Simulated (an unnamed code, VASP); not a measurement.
**One calculation of CuO (Tenorite), two programs**

```
Cu O
1.0
     2.36018   -1.72475    0.00000
     2.36018    1.72475    0.00000
    -0.86625    0.00000    5.09294
Cu O
2 2
Direct
  0.49680 0.00320 0.50000
  0.00320 0.49680 0.00000
  0.40560 0.57140 0.75370
  0.57140 0.40560 0.25370
```

Change from the starting cell: volume scaled by 1.02.

Alike in both runs: task single point; functional PBE; k mesh 10 × 10 × 5; occupations fermi-dirac, width 0.05 eV; no spin polarisation.

|  | VASP | unnamed code |
| --- | --- | --- |
| version | VASP 6.6.1 | unnamed code |
| potentials or method | VASP PAW PBE potentials, release 64 (Cu, O) | unnamed-code PAW |
| plane-wave cutoff (eV) | 520 | 420 |
| valence electrons in the cell | 34 | 50 |

|  | VASP | unnamed code | unnamed code less VASP |
| --- | --- | --- | --- |
| gap on the k mesh at the Fermi level (eV) | none | none | - |
| pressure (GPa) | 2.8 | 2.2 | -0.61 |
| largest component of the traceless stress (GPa) | 1.37 | 1.74 | +0.367 |
| rms of the force components (eV/Å) | 0.420 | 0.411 | -0.0091 |

Atom by atom the forces differ by 0.023 eV/Å (rms over components). A gap of «none» marks a metal or a gap that the smearing closes. The functional is the same, so the differences come from potentials, cutoffs and numerics. The two sets of potentials don't hold the same shells in valence.

Caveats: the run has no spin polarisation; semilocal functionals often make such compounds metallic where correlation or magnetic order opens a gap, which also shifts bond lengths; the pressure holds a Pulay correction of +0.7 GPa for the finite cutoff (unnamed code).

How long it took:

- unnamed code: 14 s of wall time on 1 thread of an Intel Xeon at 2.3 GHz, started by `dft run input.yaml --threads 1 --pin off --max-ram 3584MiB --backend cpu --events-out ev --progress --plain --runs-dir out`.

Each time is that of a single run on a host shared with other jobs, which can slow it. A run may also have computed things that aren't shown. The unnamed code was a development build. These times show the scale of the cost.
